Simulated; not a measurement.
Input and command of a calculation (plane waves; scalar-relativistic PAW potentials unless the input names others):

```yaml
crystal:
  lattice:
    - [0.0, 2.0872129571, 1.9202359205]
    - [2.0872129571, 0.0, 1.9202359205]
    - [2.0872129571, 2.0872129571, 0.0]
  atoms:
    - { symbol: W, position: [0.0, 0.0, 0.0] }
basis:
  ecutwfc: 420
kpoints:
  mp_grid: { grid: [22, 22, 22] }
hamiltonian:
  xc: pbesol
scf:
  max_iter: 80
output:
  forces: true
  eigenvalues: true
  stress: true
```

```bash
dft run input.yaml --threads 1 --pin off --max-ram 2560MiB --backend cpu --events-out ev --progress --plain --runs-dir out
```

Task: What is wrong with this input?

Result: The program refuses it, because of no occupation method (scf.occupations: {"method": "gaussian", "width": 0.15} → not typed). With the sound run's settings it is accepted.

Abridged log:
```
Error: YAML parse error: `scf.occupations.method` is required: fixed only where the cell keeps a band gap throughout the run, explicit beside scf.occupations.values (under evaluate: without them), else a smearing such as fermi_dirac (scf.occupations.width is optional; its entry in the input reference gives the default)
```